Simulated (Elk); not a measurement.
HgTe: equation of state with PBE

Crystal: HgTe.

```xyz
2
Lattice="0.0000 3.1800 3.1800 3.1800 0.0000 3.1800 3.1800 3.1800 0.0000" Properties=species:S:1:pos:R:3 pbc="T T T"
Hg    0.0000    0.0000    0.0000
Te    3.1800    3.1800    3.1800
```

Measurements of this composition are mostly on another form, of space group No. 216.

| Item | Value |
| --- | --- |
| Program | Elk 11.2.3 (patched build) |
| Task | equation of state |
| Functional | PBE |
| Potentials or basis | APW+lo converged |
| rgkmax | 10 |
| k mesh | 7 × 7 × 7 |
| Occupations | fermi-dirac, width 0.05 eV |
| Spin | no spin polarisation |

| Quantity | Value |
| --- | --- |
| Equilibrium volume | 28.91 Å³/atom (rough: see the caveat) |
| Bulk modulus | 47 GPa (rough) |

Energy against volume, from the lowest point:
```csv
volume (Å³/atom),energy (meV/atom)
30.228,0.00
30.871,8.87
31.514,20.43
32.157,34.24
32.801,50.11
33.444,67.64
34.087,86.61
```

All runs of the series together: 2.9 min on 4 threads of Arm Neoverse V1, with other jobs on the host.

Caveat: the minimum lies near or beyond the end of the volumes run. The run has no spin-orbit coupling, so splittings on Hg, Te are missing.
